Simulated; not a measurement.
## Relaxing Cs2HfI6

These are results of DFT PBE, scalar-relativistic, plane waves, PAW, not measurements. Cutoff 420 eV, Γ-centred k mesh, Gaussian smearing, no spin polarisation in the final step.

The start is a database structure of Cs2HfI6, space group Fm-3m (No. 225).

```yaml
crystal:
  lattice:
    - [0.00000, 5.80450, 5.80450]
    - [5.80450, 0.00000, 5.80450]
    - [5.80450, 5.80450, 0.00000]
  atoms:
    - { symbol: Cs, position: [0.25000, 0.25000, 0.25000] }
    - { symbol: Cs, position: [0.75000, 0.75000, 0.75000] }
    - { symbol: Hf, position: [0.00000, 0.00000, 0.00000] }
    - { symbol: I, position: [0.75630, 0.24370, 0.24370] }
    - { symbol: I, position: [0.24370, 0.75630, 0.24370] }
    - { symbol: I, position: [0.24370, 0.75630, 0.75630] }
    - { symbol: I, position: [0.75630, 0.24370, 0.75630] }
    - { symbol: I, position: [0.24370, 0.24370, 0.75630] }
    - { symbol: I, position: [0.75630, 0.75630, 0.24370] }
```

Steps on the 4×4×4 mesh (9 atoms). 4 of 5 steps are shown, and the free energy counts from the last. Trial steps that were taken back and renewals of the plane-wave basis can be among the rows.

| step | ΔF (meV/atom) | V (Å³/atom) | P (GPa) | largest force component (eV/Å) |
| --- | --- | --- | --- | --- |
| 1 | 13.8 | 43.46 | 1.37 | 0.207 |
| 2 | 3.6 | 45.48 | 0.42 | 0.019 |
| 3 | 0.5 | 47.76 | 0.15 | 0.055 |
| 5 | 0.0 | 48.03 | -0.01 | 0.005 |

A final relaxation ran on a 4×4×4 mesh. The relaxed crystal, Fm-3m (No. 225):

Space group Fm-3m (No. 225). a = 12.003 Å, b = 12.003 Å, c = 12.003 Å, α = 90.00°, β = 90.00°, γ = 90.00°
```
atom site symmetry x y z
  Cs    8c      -43m  0.2500  0.7500  0.7500
  Hf    4a m-3m  0.0000  0.0000  0.0000
   I   24e      4m.m  0.2388  0.0000  0.0000
```

```json
{"Volume per atom": "48.03 Å³", "Density": "4.63 g/cm³", "Energy over the elements": "-1.271 eV/atom", "Gap on the 4×4×4 mesh": "2.22 eV"}
```

The zero of energy is the elements' standard structures at the same level; no fitted shifts are applied.

The final run used a 4×4×4 mesh on its 9-atom cell and 0.02 eV smearing. Spin–orbit coupling is left out.

A structure relaxed within its symmetry needn't be a true minimum.

Cost: 3 runs of about 3.3 core-minutes in all, on Arm Neoverse V1 (shared hosts).